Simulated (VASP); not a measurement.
## Sn2Ir under changes of volume

One of the cells (20.921 Å³/atom); the others are scaled copies at fixed shape and fractional positions:

```xyz
3
Lattice="0.0000 3.1542 3.1542 3.1542 0.0000 3.1542 3.1542 3.1542 0.0000" Properties=species:S:1:pos:R:3 pbc="T T T"
Ir    0.0000    0.0000    0.0000
Sn    4.7313    4.7313    4.7313
Sn    1.5771    1.5771    1.5771
```

* Program: VASP 6.6.1
* Functional: LDA
* Potentials or basis: VASP PAW LDA potentials, release 64 (Ir, Sn_d)
* Cutoff: 520 eV
* k mesh: 6 × 6 × 6
* Occupations: fermi-dirac, width 0.05 eV
* Spin: no spin polarisation

| volume (Å³/atom) | energy over the lowest point (meV/atom) | pressure (GPa) |
| --- | --- | --- |
| 20.085 | ? | ? |
| 20.503 | 3.28 | 2.7 |
| 20.921 | 0.00 | -0.1 |
| 21.340 | 3.58 | -2.6 |
| 21.758 | 13.07 | -4.8 |

Task: What does the run at 20.085 Å³/atom give?

Result: Energy over the lowest point 14.53 meV/atom; pressure 6.0 GPa.

Worked out: A Birch-Murnaghan fit of order 2 (a polynomial in V^(-2/3)) to the other rows has its minimum at 20.91 Å³/atom with B0 = V·E''(V) = 129 GPa. It gives 13.89 meV/atom at 20.085 Å³/atom, against the run's 14.53, and -dE/dV = 5.6 GPa, against 6.0.

Energies are extrapolated to zero smearing.

Timing: 4 timed runs behind this (LDA equation of state; inputs of 3 atoms) took 18 to 19 s of wall time each, on one MPI rank of Intel Xeon Platinum 8259CL (Skylake/Cascade Lake). Launch command: `mpirun -np 1 vasp_std > vasp.out`. The hosts were shared with other jobs.
